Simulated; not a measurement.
**Epitaxial strain in WN2: moduli and critical thickness**

Computed with DFT PBEsol+D3(BJ), scalar-relativistic, plane waves, PAW. Settings: 420 eV cutoff, 12×12×4 k-mesh, Gaussian smearing of 0.10 eV, no spin polarisation.

Reference structure (relaxed):

```
CELL_PARAMETERS angstrom
2.98286 0.00000 0.00000
-1.49143 2.58323 0.00000
0.00000 0.00000 13.80140
ATOMIC_POSITIONS crystal
W 0.00000 0.00000 0.00000
W 0.66667 0.33333 0.33333
W 0.33333 0.66667 0.66667
N 0.33333 0.66667 0.92486
N 0.00000 0.00000 0.74180
N 0.00000 0.00000 0.25820
N 0.66667 0.33333 0.07514
N 0.66667 0.33333 0.59153
N 0.33333 0.66667 0.40847
```

The a-b plane is strained alike in both directions, as on a substrate, while c and the atoms relax within the symmetry that the strain leaves. Stress is positive in compression; energies are free energies at the smearing used, per atom.

Spin–orbit coupling is left out, which can shift energies with elements as heavy as these.

| strain (%) | c (Å) | σ in plane (GPa) | ΔE (meV/atom) |
| --- | --- | --- | --- |
| -6.0 | 14.3257 | 44.73 | 180.58 |
| -4.0 | 14.1792 | 27.57 | 76.51 |
| -2.0 | 14.0030 | 12.72 | 18.22 |
| +0.0 | 13.8014 | 0.01 | 0.00 |
| +2.0 | 13.5407 | -10.82 | 16.37 |
| +4.0 | 13.2317 | -20.02 | 62.19 |
| +6.0 | 12.8048 | -27.51 | 132.15 |

Question: Get the biaxial modulus twice, from the stresses and from the energies of the innermost pair.

Answer: From stress: M = −Δσ/Δε = (12.72 − (-10.82)) / 0.040 = 589 GPa. Two in-plane directions each store σε/2, so the energy density is Mε²: M = (mean ΔE)/(V ε²) = 17.30 meV / (11.816 Å³ × 0.020²) × 0.16022 GPa Å³/meV = 586 GPa. The two agree.

Question: How well does Mε², with M from the stresses, predict the outermost points?

Answer: 156.3 meV predicted against 180.6 computed at -6.0 %; 156.3 meV predicted against 132.2 computed at +6.0 %. Compression costs more than stretching, the usual sign of bonds that stiffen as they shorten.

Question: How does c respond, and up to what thickness can a film with 1 % or 2 % misfit stay coherent on a thick substrate?

Answer: c answers with ε_c = −0.84 ε. In an isotropic solid that ratio is 2ν/(1 − ν), so ν = r/(2 + r) = 0.30. A film of thickness h stores Mε²h per area, 58.9 mJ/m² per nm at 1 %. The Matthews–Blakeslee balance for pure edge misfit dislocations, h = b/(8πf(1 + ν)) × (ln(h/b) + 1), with b taken as the in-plane vector a = 2.98 Å, solved by iteration, gives 3.0 nm at f = 1 % and 1.0 nm at 2 %. This is an isotropic estimate in which the moduli cancel; the real Burgers vector, glide system, anisotropy and slow kinetics can shift it by a factor of a few, mostly upward.

Cost: 7 runs of about 16 core-minutes in all, on Arm Neoverse V1 (shared hosts).